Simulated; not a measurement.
## Polymorphs of Ga

Computed with an electronic-structure code, DFT PBEsol, scalar-relativistic, plane waves, PAW. All cells share a 420 eV cutoff and Γ-centred k meshes spaced at most 0.3 Å⁻¹ (0.19 for metals, 2π included).

All energies are static (0 K, no zero-point motion). The comparison covers the computed candidates alone. For metals, differences of a few meV/atom aren't resolved. No run is spin-polarised.

| # | started from | space group | atoms | V (Å³/atom) | ΔE (meV/atom) | gap on mesh (eV) |
| --- | --- | --- | --- | --- | --- | --- |
| 1 | database cell | Cmce (No. 64) | 4 | 19.1 | 0 | 0.00 |
| 2 | database cell | Cmcm (No. 63) | 2 | 17.9 | 12 | 0.00 |
| 3 | database cell | I-43d (No. 220) | 6 | 17.7 | 12 | 0.00 |
| 4 | database cell | Cmcm (No. 63) | 4 | 19.9 | 17 | 0.00 |
| 5 | database cell | I4/mmm (No. 139) | 1 | 17.7 | 17 | 0.00 |
| 6 | fcc type | Fm-3m (No. 225) | 1 | 17.7 | 21 | 0.00 |
| 7 | dhcp type | P6_3/mmc (No. 194) | 4 | 17.8 | 23 | 0.00 |
| 8 | alpha-mercury type | R-3m (No. 166) | 1 | 18.0 | 24 | 0.00 |
| 9 | grey arsenic (A7) type, changed | R-3m (No. 166) | 1 | 18.1 | 24 | 0.00 |
| 10 | samarium (9R) type | R-3m (No. 166) | 3 | 17.7 | 27 | 0.00 |
| 11 | hcp type | P6_3/mmc (No. 194) | 2 | 17.8 | 31 | 0.00 |
| 12 | bcc type | Im-3m (No. 229) | 1 | 17.9 | 42 | 0.00 |
| 13 | omega type | P6/mmm (No. 191) | 3 | 18.0 | 43 | 0.00 |
| 14 | simple hexagonal type | P6/mmm (No. 191) | 1 | 18.1 | 44 | 0.00 |
| 15 | trigonal selenium type, changed | R-3m (No. 166) | 1 | 18.7 | 57 | 0.00 |
| 16 | beta-tin type | I4_1/amd (No. 141) | 2 | 18.4 | 60 | 0.00 |
| 17 | beta-tungsten (A15) type | Pm-3n (No. 223) | 8 | 18.2 | 63 | 0.00 |
| 18 | alpha-boron type | R-3m (No. 166) | 12 | 21.6 | 79 | 0.00 |
| 19 | simple cubic type | Pm-3m (No. 221) | 1 | 18.8 | 85 | 0.00 |
| 20 | lonsdaleite type, changed | P6/mmm (No. 191) | 2 | 22.2 | 175 | 0.00 |
| 21 | graphite type, changed | P6_3/mmc (No. 194) | 4 | 21.3 | 178 | 0.00 |
| 22 | diamond type | Fd-3m (No. 227) | 2 | 23.8 | 339 | 0.00 |

The lowest structure: Space group Cmce (No. 64), orthorhombic, a = 4.472 Å, b = 7.594 Å, c = 4.492 Å. Ga has 1 Ga at 2.48 Å and 6 Ga at 2.66–2.76 Å.

```xyz
4
Lattice="2.2360 -3.7968 0.0000 2.2360 3.7968 0.0000 0.0000 0.0000 4.4921" Properties=species:S:1:pos:R:3 pbc="T T T"
Ga    2.2360   -1.1845    1.8716
Ga    2.2360   -2.6123    4.1176
Ga    2.2360    1.1845    2.6205
Ga    2.2360    2.6123    0.3745
```

The second: Space group Cmcm (No. 63), orthorhombic, a = 2.739 Å, b = 7.953 Å, c = 3.293 Å. Ga has 8 Ga at 2.67–2.85 Å and 2 Ga at 3.29 Å.

(1) Which structure would take over first under pressure, if all were incompressible?

Answers

(1) Number 3, I-43d (No. 220), has the least ΔE/ΔV: 12 meV/atom over 19.07 − 17.69 Å³/atom, about 1.4 GPa. This crude estimate ignores compression.

Cost: 25 of the runs behind this (PBEsol cell relaxation) took 8.8 s to 6 min of wall time each (median 1.9 min), on 1 to 2 threads of Arm Neoverse V2 (where recorded). Some hosts were shared, and the program was a development build.
